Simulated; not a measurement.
The system is MoPd2.

```
CELL_PARAMETERS angstrom
-1.37354 1.97203 4.11381
1.37354 -1.97203 4.11381
1.37354 1.97203 -4.11381
ATOMIC_POSITIONS crystal
Pd 0.66520 0.66520 0.00000
Pd 0.33480 0.33480 0.00000
Mo 0.00000 0.00000 0.00000
```

The cell comes from a database or a generator and needn't be the stable form of this composition.

Program: an electronic-structure code. Alike in all runs: potentials or basis all-electron LAPW, scalar-relativistic; no spin polarisation; cell as given; k mesh 12 × 12 × 12; smearing fermi-dirac 0.05 eV.

Question: Order these runs on this cell by their pressure, lowest first.
A. level PBEsol; cutoff (eV) 274; basis error allowed 0.001 eV/atom
B. level r2SCAN; cutoff (eV) 255; basis error allowed 0.002 eV/atom
C. level LDA; cutoff (eV) 254; basis error allowed 0.002 eV/atom

Answer: C (-10.7 GPa), A (-5.3 GPa), B (-0.8 GPa).

Not every run made on this cell is shown here.

Time and hardware: 3 timed runs behind this (inputs of 3 atoms) needed 2 to 3.5 min of wall time each, on 2 threads of Arm Neoverse V2 or Intel Xeon at 2.5 GHz (Skylake/Cascade Lake). The hosts were shared, so the times are rough. The program was a development build.
